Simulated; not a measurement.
**TaAl3: stress in a strained cell**

TaAl3 is deformed so: zz strain of +2 %. What stress and forces result, by LAPW, PAW and all-electron datasets made for the crystal?

Method: DFT LDA, scalar-relativistic.

## (1) The structure to begin with

Symmetry: I4/mmm, No. 139, tetragonal system. Conventional cell: a = 3.841 Å, b = 3.841 Å, c = 8.540 Å, α = 90.00°, β = 90.00°, γ = 90.00°. Ta (site symmetry 4/mmm) has 12 Al at 2.72 to 2.87 Å in its first shell of neighbours. Around Al (site symmetry 4/mmm) lie 4 Ta at 2.72 Å and 8 Al at 2.87 Å. Around Al (site symmetry -4m2) lie 8 Al at 2.72 to 2.87 Å and 4 Ta at 2.87 Å.

Structure file:

```
Ta Al
1.0
    -1.92060    1.92060    4.27010
     1.92060   -1.92060    4.27010
     1.92060    1.92060   -4.27010
Ta Al
1 3
Cartesian
  0.0000 0.0000 4.2701
  0.0000 0.0000 0.0000
  0.0000 1.9206 2.1351
  1.9206 0.0000 2.1351
```

Atoms are numbered in the order of the input: Ta1, Al2, Al3, Al4.

## (2) After the deformation

Space group I4/mmm before, I4/mmm after.

## (3) Full-potential LAPW

Contents of input.yaml:

```yaml
crystal:
  lattice:
    - [-1.9206, 1.9206, 4.355502]
    - [1.9206, -1.9206, 4.355502]
    - [1.9206, 1.9206, -4.355502]
  atoms:
    - { symbol: Ta, position: [0.5, 0.5, 0.0] }
    - { symbol: Al, position: [0.0, 0.0, 0.0] }
    - { symbol: Al, position: [0.75, 0.25, 0.5] }
    - { symbol: Al, position: [0.25, 0.75, 0.5] }
kpoints:
  mp_grid: { grid: [15, 15, 15] }
  band_path:
    path:
      - [0.0, 0.0, 0.0]
      - [0.0, 0.0, 0.5]
      - [0.25, 0.25, 0.25]
      - [0.0, 0.5, 0.0]
      - [0.0, 0.0, 0.0]
      - [0.5, 0.5, -0.5]
      - [0.298611321, 0.701388679, -0.298611321]
      - [-0.298611321, 0.298611321, 0.298611321]
      - [0.0, 0.0, 0.0]
    npoints: 5
scf:
  occupations: { method: fermi_dirac, width: 0.05 }
hamiltonian:
  xc: lda
  pseudopotentials: { kind: all_electron, lapw: { basis_error: 0.001 } }
output:
  forces: true
  stress: true
  eigenvalues: true
```

Command:

```bash
dft run input.yaml --threads 1 --pin off --max-ram 4096MiB --backend cpu --events-out ev --progress --plain --runs-dir out
```

Log (excerpt; [...] marks lines left out):

```text
LAPW: plane waves up to 7.688 Å⁻¹, error target 1.0e-3 eV per atom; small_component_spin mean_spin; Al in spheres of 1.199 Å, 11 of its electrons in bands, Dirac shells []; Ta in spheres of 1.517 Å, 37 of its electrons in bands, Dirac shells []
[...]
Pseudopotentials: kind: all_electron
Pseudopotential: Ta, LAPW, valence charge 37, Koelling and Harmon's equation, gaussian nucleus
Pseudopotential: Al, LAPW, valence charge 11, Koelling and Harmon's equation, gaussian nucleus
Functional definition: SPW92
[...]
Crystal: 4 atoms, lattice volume = 64.265 Å³
Basis set: ecut = 225.1694322735716 eV, 495 PW (Γ), FFT grids on a1+a3, a2+a3, a3, exchange–correlation at level 2
Bands: 42, of which v1, the nominal top of the filled ones, is band 35 counted from 1 (34 counted from 0)
Symmetry: 16 space group operations
Space group: I4/mmm (ITA 139), of the structure as read, at distance tolerance 4.0e-5 Å
k-points: 288 of 3375
[...]
SCF iter   1: F=—  HF=-444070.037955 eV  |F-HF|=—  |Δ(HF+E_count)|=         —  Δρ=2.34e-2  dr2=3.52e-1  ethr=5.01e-4  ⟨swp⟩=2.2  Hψ=79356  notcnv=0
[...]
the basis was enlarged: its passes take 231.4 KiB over the memory plan, 1 of 1 planned eigensolver slots
[...]
SCF iter  10: F=-444069.788652 eV  HF=-444069.788652 eV  |F-HF|=3.67e-9  |Δ(HF+E_count)|=   2.03e-8  Δρ=2.75e-6  dr2=7.94e-9  ethr=2.30e-10  ⟨swp⟩=2.0  Hψ=34337  notcnv=0
[...]
the search or the solves at the SCF's close seem to have found levels that the self-consistency loop had missed (the run counts 1). By its estimate they hold under 1e-12 electrons; where the run keeps them, the occupations were computed again with them
NSCF: frozen V_eff on 41 k-points
SCF converged after 10 iterations
Free energy (F): -444069.788652 eV
[...]
E sigma→0 (E₀):  -444069.785588 eV
Entropy (-TS):   -0.006127 eV (-1.532 meV/atom)
Fermi energy:    14.476415 eV
[...]
--- Forces (eV/Å), atoms counted from 1 ---
  atom   1  Ta    -0.00000000     0.00000000     0.00000000
  atom   2  Al    -0.00000000    -0.00000000     0.00000000
  atom   3  Al    -0.00000000     0.00000000     0.00000000
  atom   4  Al     0.00000000     0.00000000     0.00000000
[...]
--- Stress (GPa, compression-positive) ---
       -5.792304       0.000000      -0.000000
        0.000000      -5.792304       0.000000
       -0.000000       0.000000      -9.766826
  P = ⅓ Tr σ = -7.1171 GPa (-71.171 kbar)
--- Band table (eV; the first three rows and the last of 288) ---
[...]
```

It took 5.2 min on 1 thread of Intel Xeon at 2.50GHz (Skylake/Cascade Lake), shared host; peak memory 1.4 GiB.

In short: pressure -7.12 GPa; no gap.

## (4) Frozen-core PAW

Contents of input.yaml:

```yaml
crystal:
  lattice:
    - [-1.9206, 1.9206, 4.355502]
    - [1.9206, -1.9206, 4.355502]
    - [1.9206, 1.9206, -4.355502]
  atoms:
    - { symbol: Ta, position: [0.5, 0.5, 0.0] }
    - { symbol: Al, position: [0.0, 0.0, 0.0] }
    - { symbol: Al, position: [0.75, 0.25, 0.5] }
    - { symbol: Al, position: [0.25, 0.75, 0.5] }
kpoints:
  mp_grid: { grid: [15, 15, 15] }
scf:
  occupations: { method: fermi_dirac, width: 0.05 }
hamiltonian:
  xc: lda
  pseudopotentials: { kind: paw }
output:
  forces: true
  stress: true
  eigenvalues: true
  efg: { contact_densities: true }
  write_density: true
  write_potential: true
  elf: true
  volumetric_format: npy
```

Command:

```bash
dft run input.yaml --threads 1 --pin off --max-ram 4096MiB --backend cpu --events-out ev --progress --plain --runs-dir out
```

Log (excerpt; [...] marks lines left out):

```text
Ta: output.efg is read without spin–orbit coupling, which moves field gradients at and beside such atoms by some per cent and up to a factor of two; PAW files take it under magnetization.noncollinear and magnetization.spin_orbit
[...]
Pseudopotentials: kind: paw
Pseudopotential: Ta, paw, valence charge 13, recommended cutoff 420 eV (normal)
Pseudopotential: Al, paw, valence charge 3, recommended cutoff 420 eV (normal)
Functional definition: SPW92
[...]
Crystal: 4 atoms, lattice volume = 64.265 Å³
Basis set: ecut = 420 eV, 1299 PW (Γ)
Bands: 15, of which v1, the nominal top of the filled ones, is band 11 counted from 1 (10 counted from 0)
Symmetry: 16 space group operations
Space group: I4/mmm (ITA 139), of the structure as read, at distance tolerance 4.0e-5 Å
k-points: 288 of 3375
[...]
        0.000000       0.000000      -9.698724
  P = ⅓ Tr σ = -7.0298 GPa (-70.298 kbar)
--- PAW observables at the nuclei: V_zz in 10²¹ V/m², potentials from the cell's mean, atoms counted from 1 ---
  atom   1  Ta V_zz =   -20.220193   η = 0.0000   by run symmetry: allowed
            electrostatic potential = -14490.846625 V   contact ρ = 8123628.980304 e/Å³
  atom   2  Al V_zz =    +4.391544   η = 0.0000   by run symmetry: allowed
            electrostatic potential = -1235.185661 V   contact ρ = 9987.212499 e/Å³
  atom   3  Al V_zz =    -0.731877   η = 0.0000   by run symmetry: allowed
            electrostatic potential = -1235.058167 V   contact ρ = 9984.103953 e/Å³
  atom   4  Al V_zz =    -0.731877   η = 0.0000   by run symmetry: allowed
            electrostatic potential = -1235.058167 V   contact ρ = 9984.103953 e/Å³
--- Band table (eV; the first three rows and the last of 288) ---
  k-point 0: bands = ["-56.3913", "-22.9876", "-22.9876", "-22.8227", "0.5102", "7.1283", "8.2310", "8.5154", "9.1696", "9.1696", "11.4626", "12.6680", "12.6680", "12.9133", "13.3026"]
[...]
```

Run time: 43 s. Hardware: 1 thread of Intel Xeon at 2.50GHz (Skylake/Cascade Lake), shared host; peak memory 0.58 GiB.

Read from it: pressure -7.03 GPa; no gap; Vzz Ta1 -20.22 (η = 0.00), Al2 4.39 (η = 0.00), Al3 -0.73 (η = 0.00) (10²¹ V/m²).

The fields are shown in the conventional cell of this run's space group, carried over from its grid by interpolation.

Density in a lattice plane of the grid's cell (edges 3.84 and 8.71 Å, at 0.000 of the third edge), which holds Ta and Al.

Values in e/Å³, 12 rows by 6 columns:
```
0.14 0.21 0.20 0.19 0.20 0.21
0.12 0.15 0.21 0.18 0.21 0.15
0.14 0.18 0.14 0.06 0.14 0.18
0.21 0.23 0.24 0.18 0.24 0.23
2.28 0.81 0.22 0.19 0.22 0.81
3.08 2.96 0.23 0.16 0.23 2.96
2.28 0.81 0.22 0.19 0.22 0.81
0.21 0.23 0.24 0.18 0.24 0.23
0.14 0.18 0.14 0.06 0.14 0.18
0.12 0.15 0.21 0.18 0.21 0.15
0.14 0.21 0.20 0.19 0.20 0.21
0.06 0.17 0.21 0.16 0.21 0.17
```
Columns run along the first of these edges and rows up along the second, over one cell in 6 and 12 even steps from the bottom left corner. Atoms in the plane (fractional): Ta at (0.00, 0.50), Al at (0.00, 0.00), Al at (0.50, 0.75), Al at (0.50, 0.25).

ELF in the same plane.

Ten even steps from '0' (0.00) to '9' (0.71):
```
0188767881
2478878875
2357767753
2355101553
4574020475
5688101886
2368767863
6534777435
7951464159
0771353177
7951464159
6534777435
2368767863
5688101886
4574020475
2355101553
2357767753
2578878874
0188767881
2069656960
```
Columns run along the first of these edges and rows up along the second, over one cell in 10 and 20 even steps from the bottom left corner. Atoms in the plane (fractional): Ta at (0.00, 0.50), Al at (0.00, 0.00), Al at (0.50, 0.75), Al at (0.50, 0.25).

Both are smooth fields of the valence electrons: close to the nuclei they are not physical.

Outside the cores ELF peaks at 0.68 beside Al, off the lines to its neighbours, 1.2 Å from Al; 0.67 on the Al–Al line, 1.0 Å from Al; 0.66 on the Al–Ta line, 1.0 Å from Al.

## (5) Datasets made for this crystal

Changes to input.yaml since step 4:

```diff
@@ -16,3 +16,3 @@
   xc: lda
-  pseudopotentials: { kind: paw }
+  pseudopotentials: { kind: all_electron, datasets: crystal }
 output:
@@ -22,5 +22 @@
   efg: { contact_densities: true }
-  write_density: true
-  write_potential: true
-  elf: true
-  volumetric_format: npy
```

Command:

```bash
dft run input.yaml --threads 1 --pin off --max-ram 4096MiB --backend cpu --events-out ev --progress --plain --runs-dir out
```

Log (excerpt; [...] marks lines left out):

```text
[...]
Ta: output.efg is read without spin–orbit coupling, which moves field gradients at and beside such atoms by some per cent and up to a factor of two; PAW files take it under magnetization.noncollinear and magnetization.spin_orbit
[...]
Pseudopotentials: kind: all_electron
Pseudopotential: Ta, paw, valence charge 27, recommended cutoff 260 eV (normal), Koelling and Harmon's equation, gaussian nucleus
Pseudopotential: Al, paw, valence charge 11, recommended cutoff 260 eV (normal), Koelling and Harmon's equation, gaussian nucleus
Functional definition: SPW92
[...]
Crystal: 4 atoms, lattice volume = 64.265 Å³
Basis set: ecut = 260 eV, 607 PW (Γ)
Bands: 28, of which v1, the nominal top of the filled ones, is band 23 counted from 1 (22 counted from 0)
Symmetry: 16 space group operations
Space group: I4/mmm (ITA 139), of the structure as read, at distance tolerance 4.0e-5 Å
[...]
       -0.000000      -5.795908      -0.000000
       -0.000000       0.000000      -9.771900
  P = ⅓ Tr σ = -7.1212 GPa (-71.212 kbar)
  It holds what live shells' own plane waves past their cutoff add
--- PAW observables at the nuclei: V_zz in 10²¹ V/m², potentials from the cell's mean, atoms counted from 1 ---
  atom   1  Ta V_zz =   -19.961397   η = 0.0000   by run symmetry: allowed
            electrostatic potential = -14484.921973 V   contact ρ = 8119498.682109 e/Å³
  atom   2  Al V_zz =    +4.392964   η = 0.0000   by run symmetry: allowed
            electrostatic potential = -1231.936076 V   contact ρ = 9993.238001 e/Å³
  atom   3  Al V_zz =    -0.739769   η = 0.0000   by run symmetry: allowed
            electrostatic potential = -1231.887407 V   contact ρ = 9990.121448 e/Å³
  atom   4  Al V_zz =    -0.739769   η = 0.0000   by run symmetry: allowed
            electrostatic potential = -1231.887407 V   contact ρ = 9990.121448 e/Å³
--- Band table (eV; the first three rows and the last of 288) ---
[... band rows left out ...]
[...]
```

Wall time 7.1 min (1 thread of Intel Xeon at 2.50GHz (Skylake/Cascade Lake), shared host); peak memory 2.9 GiB.

This run gives: pressure -7.12 GPa; no gap; Vzz Ta1 -19.96 (η = 0.00), Al2 4.39 (η = 0.00), Al3 -0.74 (η = 0.00) (10²¹ V/m²).

## (6) Side by side

Stress (GPa, compression positive):

```tsv
method	xx	yy	zz	yz	xz	xy
LAPW	-5.79	-5.79	-9.77	0.00	0.00	0.00
PAW	-5.70	-5.70	-9.70	0.00	0.00	0.00
crystal datasets	-5.80	-5.80	-9.77	0.00	0.00	0.00
```

| method | pressure (GPa) | Vzz Ta1 (10²¹ V/m²) | Vzz Al2 (10²¹ V/m²) | Vzz Al3 (10²¹ V/m²) | SCF cycles, by the record's count |
| --- | --- | --- | --- | --- | --- |
| LAPW | -7.12 | – | – | – | 10 |
| PAW | -7.03 | -20.22 | 4.39 | -0.73 | 6 |
| crystal datasets | -7.12 | -19.96 | 4.39 | -0.74 | 12 |

## (7) What came out

```
                                 quantity                                              value
                                 pressure  LAPW -7.12, PAW -7.03, crystal datasets -7.12 GPa
largest shear or deviatoric stress (LAPW)                                           2.65 GPa
```

In words: The largest part of the stress beyond the pressure is 2.65 GPa in size, in the zz component; the atoms are carried along and not relaxed. No run of the undeformed cell stands beside it, so pressure and stress hold what the given cell had before the change, as far as its symmetry allows. PAW: stress within 0.10 GPa of LAPW. Crystal datasets: stress within 0.01 GPa of LAPW. Spin-orbit coupling is left out, though the cell holds Ta; in elements this heavy it can shift bands and gaps by tenths of an eV.
